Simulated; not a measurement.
**Straining SiO2**

These are results of DFT r2SCAN, scalar-relativistic, plane waves, PAW, not measurements. (500 eV cutoff, 4×6×6 k-mesh, Gaussian smearing of 0.02 eV, no spin polarisation)

Reference structure (relaxed):

```yaml
crystal:
  lattice:
    - [8.29141, 0.00000, 0.00000]
    - [0.00000, 4.39672, 2.48868]
    - [0.00000, -4.39672, 2.48868]
  atoms:
    - { symbol: Si, position: [0.93733, 0.66901, 0.33997] }
    - { symbol: Si, position: [0.43733, 0.33997, 0.66901] }
    - { symbol: Si, position: [0.56267, 0.66901, 0.33997] }
    - { symbol: Si, position: [0.06267, 0.33997, 0.66901] }
    - { symbol: O, position: [0.00000, 0.60311, 0.60311] }
    - { symbol: O, position: [0.54209, 0.03148, 0.46370] }
    - { symbol: O, position: [0.25000, 0.26256, 0.57687] }
    - { symbol: O, position: [0.45791, 0.46370, 0.03148] }
    - { symbol: O, position: [0.75000, 0.57687, 0.26256] }
    - { symbol: O, position: [0.04209, 0.46370, 0.03148] }
    - { symbol: O, position: [0.50000, 0.60311, 0.60311] }
    - { symbol: O, position: [0.95791, 0.03148, 0.46370] }
```

Deformation: biaxial strain in the a-b plane, with the length and tilt of c and the atoms relaxed, all within the symmetry that the strain leaves. Energies are extrapolated to zero smearing. Stress is positive in compression, on the Cartesian axes of the cell above. Gaps are generalised Kohn–Sham gaps over the whole zone.

Strains computed: -2.0, -1.0, +1.0 %.

(1) At which strain does the energy stand 0.8 meV/atom over the relaxed crystal with σxx = -0.91, σyy = -0.59, σzz = -0.20, σyz = -0.34, σxz = 0.00, σxy = 0.00 GPa?

Results:

(1) +1.0 %. The gap there is 6.34 eV against 6.41 unstrained.

This form isn't the usual stable structure of the compound.

Run times: 8 of the runs behind this (inputs of 12 atoms) took 19 s to 8.1 min of wall time each (median 3.6 min), on 2 threads of Intel Xeon Platinum 8375C (Ice Lake) or Intel Xeon at 2.5 GHz (Skylake/Cascade Lake). For example: r2SCAN single point, 19 s; r2SCAN cell relaxation (3 runs), 5.9 to 8.1 min each. Launch command: `dft run input.yaml --threads 2 --pin off --max-ram 5120MiB --backend cpu --events-out ev --progress --plain --runs-dir out`. Each time covers all that its run computed. The hosts were shared with other jobs. The program was a development build.
